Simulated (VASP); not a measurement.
A run of VASP 6.6.1 is set up as follows.

File INCAR:

```
PREC = Accurate
ENCUT = 520
EDIFF = 1E-8
ISMEAR = -1
SIGMA = 0.02
LREAL = F
LASPH = T
NELM = 100
ALGO = Fast
ISIF = 2
LWAVE = F
LCHARG = F
GGA = PE
LEFG = T
NBANDS = 17
```

KPOINTS

```
Automatic mesh
0
Gamma
  10 10 10
```

The input POSCAR:

```
TlF
1.0
   -1.8728452563      1.8728452563      3.0369792475
    1.8728452563     -1.8728452563      3.0369792475
    1.8728452563      1.8728452563     -3.0369792475
Tl F
1 1
Direct
    0.0000000000      0.0000000000      0.0000000000
    0.5000000000      0.5000000000      0.0000000000
```

Potentials or basis: VASP PAW PBE potentials, release 64 (Tl_d, F).

Launch:

```sh
$ cat potpaw_PBE.64/Tl_d/POTCAR potpaw_PBE.64/F/POTCAR > POTCAR
$ mpirun -np 1 vasp_std > vasp.out
```

(1) What does it give for the band gap on the k mesh?

(2) Predict the pressure.

## Answers

(1) 1.90 eV, direct.

(2) 4.2 GPa.

Caveat: spin-orbit coupling is left out, which as a rule narrows the gap of such compounds by several tenths of an eV.

The VASP run behind this (2 atoms in its input) took 68 s on one MPI rank of Intel Xeon 6975P-C (Granite Rapids). The host was shared, so the time is rough.
